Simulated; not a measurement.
The system is YbP.

```
Yb P
1.0
     0.00000    2.77575    2.77575
     2.77575    0.00000    2.77575
     2.77575    2.77575    0.00000
Yb P
1 1
Direct
  0.50000 0.50000 0.50000
  0.00000 0.00000 0.00000
```

Alike in all runs: program unnamed; functional PBEsol; potentials or basis built-in PAW; cutoff 420 eV (not typed: the program's choice for these potentials); k mesh 7 × 7 × 7; occupations fermi-dirac, width 0.05 eV.

The same cell was started in several ways:

```csv
start,free energy over the lowest (meV/atom),net moment (μB),site or absolute moments (μB),gap
"collinear spin, program default start; fixed moment 0",0.0,0.00,-,-
"collinear spin, ferromagnetic start of up to 1.2 μB; fixed moment 1.2",149.1,1.20,Yb +0.66; P +0.30,-
"collinear spin, ferromagnetic start of up to 2 μB; fixed moment 2",717.9,2.00,Yb +0.88; P +0.52,-
"collinear spin, ferromagnetic start of up to 0.5 μB; fixed moment 0.5",10.3,0.50,Yb +0.38; P +0.07,-
"collinear spin, ferromagnetic start of up to 1 μB; fixed moment 1",69.2,1.00,Yb +0.60; P +0.24,-
"collinear spin, ferromagnetic start of up to 0.8 μB; fixed moment 0.8",33.4,0.80,Yb +0.53; P +0.17,-
"collinear spin, ferromagnetic start of up to 0.2 μB; fixed moment 0.2",1.2,0.20,Yb +0.17; P +0.02,-
"collinear spin, ferromagnetic start of up to 1.5 μB; fixed moment 1.5",329.5,1.50,Yb +0.74; P +0.38,-
```

All polarised runs hold their moment fixed, so the table maps the energy against it. A still lower state may exist.

Caveats: spin-orbit coupling is left out, which moves the levels of the heavy elements; the total moment is fixed, so each spin has its own Fermi level; without U or exact exchange the f levels are misplaced, which can close gaps and shift moments and volumes.

Time and hardware: 8 timed runs behind this (PBEsol single point; inputs of 2 atoms) needed 1.3 to 2.4 s of wall time each (median 2.2 s), on 2 threads of Arm Neoverse V1. Launch command: `dft run input.yaml --threads 2 --pin off --max-ram 5632MiB --backend cpu --events-out ev --progress --plain --runs-dir out`. The hosts were shared, and the program was a development build.
